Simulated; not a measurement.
The system is VSe2.

```
Se V
1.0
     3.35500    0.00000    0.00000
    -1.67750    2.90552    0.00000
     0.00000    0.00000    6.13400
Se V
2 1
Cartesian
  1.6775 0.9685 4.6005
  0.0000 1.9370 1.5335
  0.0000 0.0000 0.0000
```

Base run:

- Program: an electronic-structure code
- Functional: PBE
- Potentials or basis: built-in PAW
- Cutoff: 420 eV (not typed: the program's choice for these potentials)
- k mesh: 8 × 8 × 4
- Occupations: fermi-dirac, width 0.05 eV
- Spin: collinear spin, ferromagnetic start
- Starting moments: [0.0, 0.0, 0.5] μB
- Fixed moment: 0.5 μB

Its results: pressure 2.6 GPa; site moments Se -0.03; V +0.49 μB; largest force 0.361 eV/Å.

**Question.** After a change of settings the same cell gave: pressure 9.8 GPa; site moments Se +0.27; V +1.72 μB; largest force 0.889 eV/Å. Which change was it?
A. fixed moment from 0.5 μB to 2 μB; moments at the start from [0.0, 0.0, 0.5] to [0.0, 0.0, 2.0]
B. fixed moment from 0.5 μB to 1.5 μB; moments at the start from [0.0, 0.0, 0.5] to [0.0, 0.0, 1.5]
C. fixed moment from 0.5 μB to 1 μB; moments at the start from [0.0, 0.0, 0.5] to [0.0, 0.0, 1.0]
D. fixed moment from 0.5 μB to 3 μB; moments at the start from [0.0, 0.0, 0.5] to [0.0, 0.0, 3.0]

**Answer.** D.

Caveats: this functional lacks dispersion, which binds the layers, so the pressure and a relaxed spacing across them are unreliable; the total moment is fixed, so each spin has its own Fermi level; the thresholds are loose for stress.

Time and hardware: 7 timed runs behind this (PBE single point; inputs of 3 atoms) took 5 to 7.1 s of wall time each (median 6.1 s), on 2 threads of Arm Neoverse V1. Launch command: `dft run input.yaml --threads 2 --pin off --max-ram 5632MiB --backend cpu --events-out ev --progress --plain --runs-dir out`. The hosts were shared with other jobs. The program was a development build.
